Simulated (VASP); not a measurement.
Runs of VASP 6.6.1 on Li2Se. Symmetry: Fm-3m, No. 225, cubic system. The conventional cell has a = 6.005 Å, b = 6.005 Å, c = 6.005 Å, α = 90.00°, β = 90.00°, γ = 90.00°. Se (site symmetry m-3m) has 8 Li at 2.60 Å as nearest neighbours. Around Li (site symmetry -43m) lie 4 Se at 2.60 Å. 

```csv
task,level,potentials or basis,spin,cell,k mesh,cutoff (eV),smearing,gap on the mesh (eV),pressure (GPa),relaxed volume (Å³/atom)
band structure,LDA,"VASP PAW LDA potentials, release 64 (Se, Li_sv)",off,as given,8 × 8 × 8,520,fermi-dirac 0.05 eV,2.81,-,-
band structure,PBE,"VASP PAW PBE potentials, release 64 (Se, Li_sv)",off,as given,8 × 8 × 8,520,fermi-dirac 0.05 eV,2.97,-,-
relaxation of cell and atoms,LDA,"VASP PAW LDA potentials, release 64 (Se, Li_sv)",off,relaxed,8 × 8 × 8,600,fermi-dirac 0.05 eV,2.74,0.0,16.65
relaxation of cell and atoms,PBE,"VASP PAW PBE potentials, release 64 (Se, Li_sv)",off,relaxed,8 × 8 × 8,600,fermi-dirac 0.05 eV,2.97,0.0,-
band structure,PBEsol,"VASP PAW PBE potentials, release 64 (Se, Li_sv)",off,as given,8 × 8 × 8,520,fermi-dirac 0.05 eV,2.83,-,-
relaxation of cell and atoms,PBEsol,"VASP PAW PBE potentials, release 64 (Se, Li_sv)",off,relaxed,8 × 8 × 8,600,fermi-dirac 0.05 eV,2.81,0.0,(a)
single point,PBE,"VASP PAW PBE potentials, release 64 (Se, Li_sv)",off,as given,8 × 8 × 8,520,gaussian 0.011 eV,2.97,-,-
```

Question: Fill in the values left out.

Answer: (a) 17.52.

Caveats: the cutoff is under 1.25 times the usual one of these potentials, so pressure, stress and relaxed cells hold a basis-set (Pulay) error; the PAW data sets were made with another functional, which shifts forces and pressure a little (some runs); the relaxation stopped at its first step, so nothing moved (some runs).

A k mesh can miss the band edges, and the runs leave out spin-orbit coupling on Se.

Wall times with 3 atoms in the input: PBE single point, 8.5 s; PBE cell relaxation, 11 s; PBE band structure, 19 s; LDA band structure, 20 s; PBEsol band structure, 22 s; PBEsol cell relaxation, 30 s; LDA cell relaxation, 42 s. They ran on one MPI rank of Intel Xeon 6975P-C (Granite Rapids). Launch command: `mpirun -np 1 vasp_std > vasp.out`. This isn't a like-for-like benchmark. The hosts were shared, so the times are rough.
